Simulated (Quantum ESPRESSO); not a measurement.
## TiPd: phonons with PBE+D3(BJ)

TiPd:

```
Pd Ti
1.0
     3.18000    0.00000    0.00000
     0.00000    3.18000    0.00000
     0.00000    0.00000    3.18000
Pd Ti
1 1
Direct
  0.00000 0.00000 0.00000
  0.50000 0.50000 0.50000
```

```
Program             : Quantum ESPRESSO 7.5
Task                : phonons
Functional          : PBE
Dispersion          : D3(BJ)
Potentials or basis : GBRV 1.5 PBE
Cutoff              : 612 eV
Density cutoff      : 4898 eV
k mesh              : 7 × 7 × 7
Occupations         : cold, width 0.2 eV
Spin                : no spin polarisation
Mixing beta         : 0.5
Most SCF iterations : 120
SCF threshold       : 4e-10 Ry
```

- Relaxed volume: 15.33 Å³/atom
- Relaxed cell: a = 3.130 Å, b = 3.130 Å, c = 3.130 Å, α = 90.00°, β = 90.00°, γ = 90.00°
- Space group after relaxing (to 0.05 Å): Pm-3m (No. 221)
- Pressure after relaxing: 0.0 GPa
- Band gap on the k mesh: none (metal or under the smearing width)
- Highest phonon frequency at Γ: 184 cm⁻¹

Step by step:
| step | energy change (eV) | largest force (eV/Å) | pressure (GPa) | volume (Å³) |
| --- | --- | --- | --- | --- |
| 1 | 0.0000 | 0.0000 | -7.34 | 32.16 |
| 2 | -0.0343 | 0.0000 | -1.69 | 30.97 |
| 3 | -0.0360 | 0.0000 | 0.16 | 30.63 |
| 4 | -0.0360 | 0.0000 | 0.00 | 30.66 |
| 5 | -0.0360 | 0.0000 | 0.00 | 30.66 |

Final structure:
```yaml
crystal:
  lattice:
    - [3.12976, 0.00000, 0.00000]
    - [0.00000, 3.12976, 0.00000]
    - [0.00000, 0.00000, 3.12976]
  atoms:
    - { symbol: Pd, position: [0.00000, 0.00000, 0.00000] }
    - { symbol: Ti, position: [0.50000, 0.50000, 0.50000] }
```

Levels at points of the mesh, in eV from the Fermi level:
| k point | band 10 | band 11 | band 12 | band 13 | band 14 | band 15 | band 16 | band 17 | band 18 | band 19 |
| --- | --- | --- | --- | --- | --- | --- | --- | --- | --- | --- |
| (0.00, 0.00, 0.00) | -5.40 | -3.14 | -3.14 | -3.14 | 0.48 | 0.48 | 2.25 | 2.25 | 2.25 | 8.30 |

Phonon frequencies in cm⁻¹ (negative: imaginary):
| q point | frequencies |
| --- | --- |
| (0.000, 0.000, 0.000) | -2 -2 -2 184 184 184 |

Optical modes at Γ, degenerate ones joined:
```tsv
cm⁻¹	components	symmetry	active in
184	3	T1u	IR
```

Wall time 3 min on 1 thread of Arm Neoverse V2, with other jobs on the host, peak memory 0.13 GiB.

Caveat: the mesh is thin for the phonons of a metal; pairwise dispersion overbinds metals, which lowers pressure and volume.
